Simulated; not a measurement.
Ni: the effect of functional

The system is Ni.

```
CELL_PARAMETERS angstrom
2.39805 0.00000 0.00000
-1.19902 2.07677 0.00000
0.00000 0.00000 3.98967
ATOMIC_POSITIONS crystal
Ni 0.66667 0.33333 0.75000
Ni 0.33333 0.66667 0.25000
```

This isn't the form of Ni at room conditions, which is fcc.

The cell isn't the ideal one: volume scaled by 0.94.

Alike in all runs:

| Quantity | Value |
| --- | --- |
| Program | unnamed code |
| Task | single point |
| Potentials or basis | all-electron LAPW, scalar-relativistic |
| Basis error allowed | 0.001 eV/atom |
| k mesh | 12 × 12 × 7 |
| Occupations | fermi-dirac, width 0.05 eV |
| Spin | collinear spin, ferromagnetic start |
| Starting moments | [1.0, 1.0] μB |

```tsv
functional	cutoff	pressure (GPa)	moment (μB)
LDA	339 eV (chosen from the basis error)	3.3	1.16
PBEsol	338 eV (chosen from the basis error)	?	?
r2SCAN	338 eV (chosen from the basis error)	14.8	1.43
```

Q: What does the run with functional PBEsol give?

A: Pressure 12.2 GPa; moment 1.24 μB.

Wall times with 2 atoms in the input: LDA single point, 19 s; PBEsol single point, 23 s; r2SCAN single point, 42 s. They ran on 2 threads of Arm Neoverse V1. Each time covers all that its run computed. The hosts were shared, and the program was a development build.
